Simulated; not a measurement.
Density of states of Co$_{2}$NiSe$_{4}$ (C2/m, a = 11.720 Å, b = 3.548 Å, c = 6.058 Å, α = 90.00°, β = 119.71°, γ = 90.00°), in states per eV and primitive cell, averaged over bins of 0.4 eV. The calculation used DFT PBEsol, scalar-relativistic, plane waves, PAW.

Plane waves to 420 eV, a k mesh through Γ of 10×10×8 on the computed 7-atom cell and Gaussian smearing (0.10 eV); no spin polarisation.

The cell is relaxed at this level. The states (both spins) are summed by tetrahedra on a 15×15×12 mesh at the self-consistent density. Energies are bin centres; the table starts no lower than −8 eV and ends at 6 eV, or lower where the solved bands end.

It is a metal at this level.

| E − E_F (eV) | total | Co 3d | Se 4p | Ni 3d | Se 4s | Co 4s | Ni 4s |
| --- | --- | --- | --- | --- | --- | --- | --- |
| -7.45 | 0.70 | 0.04 | 0.52 | 0.01 | 0.02 | 0.04 | 0.06 |
| -7.05 | 2.99 | 0.18 | 2.19 | 0.07 | 0.08 | 0.24 | 0.19 |
| -6.65 | 3.51 | 0.24 | 2.63 | 0.10 | 0.11 | 0.23 | 0.16 |
| -6.25 | 3.68 | 0.27 | 2.83 | 0.17 | 0.12 | 0.16 | 0.07 |
| -5.85 | 3.62 | 0.34 | 2.68 | 0.22 | 0.14 | 0.14 | 0.05 |
| -5.45 | 3.22 | 0.35 | 2.33 | 0.23 | 0.12 | 0.11 | 0.05 |
| -5.05 | 3.16 | 0.44 | 2.26 | 0.20 | 0.09 | 0.08 | 0.04 |
| -4.65 | 5.44 | 1.06 | 3.51 | 0.57 | 0.08 | 0.09 | 0.05 |
| -4.25 | 7.00 | 1.65 | 4.18 | 0.89 | 0.06 | 0.07 | 0.04 |
| -3.85 | 7.47 | 2.10 | 4.26 | 0.83 | 0.07 | 0.07 | 0.03 |
| -3.45 | 7.06 | 1.88 | 3.69 | 1.22 | 0.06 | 0.05 | 0.01 |
| -3.05 | 5.75 | 1.62 | 2.71 | 1.19 | 0.06 | 0.03 | 0.01 |
| -2.65 | 4.91 | 1.39 | 1.96 | 1.37 | 0.05 | 0.02 | 0.01 |
| -2.25 | 4.45 | 1.53 | 0.69 | 2.06 | 0.02 | 0.02 | 0.01 |
| -1.85 | 9.77 | 2.91 | 0.62 | 5.93 | 0.04 | 0.05 | 0.02 |
| -1.45 | 10.55 | 6.73 | 0.75 | 2.69 | 0.08 | 0.05 | 0.02 |
| -1.05 | 12.59 | 9.48 | 1.21 | 1.48 | 0.11 | 0.10 | 0.02 |
| -0.65 | 6.96 | 4.09 | 1.39 | 1.17 | 0.12 | 0.05 | 0.02 |
| -0.25 | 6.64 | 3.06 | 1.67 | 1.57 | 0.17 | 0.04 | 0.03 |
| 0.15 | 3.68 | 1.40 | 1.39 | 0.65 | 0.13 | 0.01 | 0.02 |
| 0.55 | 3.65 | 1.42 | 1.54 | 0.41 | 0.14 | 0.02 | 0.03 |
| 0.95 | 4.87 | 1.87 | 2.19 | 0.43 | 0.14 | 0.04 | 0.05 |
| 1.35 | 4.82 | 1.77 | 2.40 | 0.34 | 0.08 | 0.04 | 0.03 |
| 1.75 | 5.40 | 1.73 | 3.02 | 0.39 | 0.05 | 0.03 | 0.02 |
| 2.15 | 3.05 | 0.92 | 1.80 | 0.24 | 0.02 | 0.01 | 0.01 |
| 2.55 | 0.04 | 0.01 | 0.03 | 0.00 | 0.00 | 0.00 | 0.00 |
| 2.95 | 0.00 | 0.00 | 0.00 | 0.00 | 0.00 | 0.00 | 0.00 |
| 3.35 | 0.00 | 0.00 | 0.00 | 0.00 | 0.00 | 0.00 | 0.00 |
| 3.75 | 0.02 | 0.00 | 0.00 | 0.00 | 0.00 | 0.00 | 0.01 |
| 4.15 | 0.66 | 0.02 | 0.09 | 0.01 | 0.01 | 0.12 | 0.20 |
| 4.55 | 1.40 | 0.04 | 0.20 | 0.01 | 0.03 | 0.25 | 0.36 |
| 4.95 | 2.86 | 0.08 | 0.40 | 0.03 | 0.06 | 0.56 | 0.42 |
| 5.35 | 3.31 | 0.08 | 0.42 | 0.03 | 0.07 | 0.56 | 0.39 |
| 5.75 | 3.29 | 0.07 | 0.37 | 0.03 | 0.07 | 0.48 | 0.32 |

The columns after the total are the Löwdin projections on the occupied valence shells of the potentials. The rest of the total lies in shells that are empty in the free atom, which aren't projected, and between the atoms.

Spin polarisation was left out, and a magnetic state may lie lower.

A ferromagnetic start lost its moments in a first run, so spin was left out; other magnetic orders weren't tried.

Whether Co2NiSe4 exists in this form wasn't checked.

Cost: 4 timed runs behind this needed 6.6 to 92 s of wall time each, on 1 to 2 threads of AMD EPYC 9R45 (Zen 5), where recorded. Among them: PBEsol single point, 92 s on 2 threads. Launch command of the longest: `dft run input.yaml --threads 2 --pin off --max-ram 5120MiB --backend cpu --events-out ev --progress --plain --runs-dir out`. Some hosts were shared, and the program was a development build.
